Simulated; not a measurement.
Debugging a calculation of AlNi2

Intended: AlNi2, PBE, plane waves and PAW. The input:

```yaml
crystal:
  lattice:
    - [3.9740030242, 0.0, 0.0]
    - [-1.9870015121, 3.4415875737, 0.0]
    - [0.0, 0.0, 4.90425882]
  atoms:
    - { symbol: Al, position: [0.0, 0.0, 0.0] }
    - { symbol: Al, position: [0.6666666667, 0.3333333333, 0.81012594] }
    - { symbol: Ni, position: [0.3333333333, 0.6666666667, 0.68511004] }
    - { symbol: Ni, position: [0.6666666667, 0.3333333333, 0.31488996] }
    - { symbol: Ni, position: [0.0, 0.0, 0.5] }
    - { symbol: Ni, position: [0.3333333333, 0.6666666667, 0.18987406] }
basis:
  ecutwfc: 420
kpoints:
  mp_grid: { grid: [12, 12, 8] }
hamiltonian:
  xc: pbe
scf:
  occupations: { method: gaussian, width: 0.1 }
  max_iter: 65
output:
  forces: true
  stress: true
  eigenvalues: true
```

Command:

```bash
dft run input.yaml --threads 1 --pin off --max-ram 2560MiB --backend cpu --events-out ev --progress --plain --runs-dir out
```

Output, shortened (HF is the Harris–Foulkes energy, dr2 the density residual in eV):

```text
Pseudopotential: Al, paw, valence charge 3, recommended cutoff 420 eV (normal)
Pseudopotential: Ni, paw, valence charge 18, recommended cutoff 420 eV (normal)
Crystal: 6 atoms, lattice volume = 67.075 Å³
Basis set: ecut = 420 eV, 1337 PW (Γ), exchange–correlation on 54×54×72 points (8 copies of the dense FFT grid, shifted against one another)
Bands: 47, of which v1, the nominal top of the filled ones, is band 39 counted from 1 (38 counted from 0)
Symmetry: 6 space group operations
Space group: P3m1 (ITA 156), of the structure as read, at distance tolerance 4.1e-5 Å
k-points: 131 of 1152 (time reversal used)
Initial density: superposition of atomic densities, corrected by the library's trained network
SCF iter   1: HF=-24435.598839 eV  Δρ=5.85e-3  dr2=1.44e-2
SCF iter   2: HF=-24435.597039 eV  Δρ=2.43e-3  dr2=2.65e-3
SCF iter   3: HF=-24435.596898 eV  Δρ=6.67e-4  dr2=3.73e-4
SCF iter   4: HF=-24435.596863 eV  Δρ=1.69e-4  dr2=4.65e-5
SCF iter   5: HF=-24435.596770 eV  Δρ=1.03e-4  dr2=7.64e-6
SCF iter   6: HF=-24435.596769 eV  Δρ=4.50e-5  dr2=9.60e-7
SCF iter   7: F=-24435.596769 eV  HF=-24435.596769 eV  Δρ=7.70e-6  dr2=3.24e-8
SCF 1 converged in 7 iterations: F = -24435.596769 eV  dr2 = 3.24e-8
SCF converged after 7 iterations
Free energy (F): -24435.596769 eV
E sigma→0 (E₀):  -24435.585532 eV
Entropy (-TS):   -0.022474 eV (-3.746 meV/atom)
Fermi energy:    15.869175 eV
--- Forces (eV/Å), atoms counted from 1 ---
  atom   1  Al     0.00000000     0.00000000     1.40798978
  atom   2  Al    -0.00000000    -0.00000000    -1.12969822
  atom   3  Ni     0.00000000     0.00000000     0.04107751
  atom   4  Ni     0.00000000     0.00000000    -0.19905287
  atom   5  Ni     0.00000000    -0.00000000     0.20070797
  atom   6  Ni    -0.00000000    -0.00000000    -0.32103441
--- Stress (GPa, compression-positive) ---
       13.378944       0.000000       0.000000
        0.000000      13.378944       0.000000
        0.000000       0.000000       4.113921
  P = ⅓ Tr σ = 10.2906 GPa (102.906 kbar)
```

**Question.** The run finished without an error. What is wrong all the same?

**Answer.** The fault is two atoms' positions swapped. Two unlike atoms sit on each other's sites. The cure is the atoms on their own sites.

Fix (which also takes the iteration limit of the reference run):

```diff
 crystal:
   atoms:
-    - { symbol: Al, position: [0.0, 0.0, 0.0] }
+    - { symbol: Al, position: [0.33333333, 0.66666667, 0.18987406] }
-    - { symbol: Ni, position: [0.3333333333, 0.6666666667, 0.18987406] }
+    - { symbol: Ni, position: [0.0, 0.0, 0.0] }
 scf:
-  max_iter: 65
```

Result of the mended run: a pressure of 7.18 GPa, a largest force of 0.059 eV/Å, no gap. The faulty run's energy lay 202 meV per atom higher.

The mended run took 31 s on 1 thread of Intel(R) Xeon(R) Processor @ 2.70GHz (shared host), peak memory 0.56 GiB.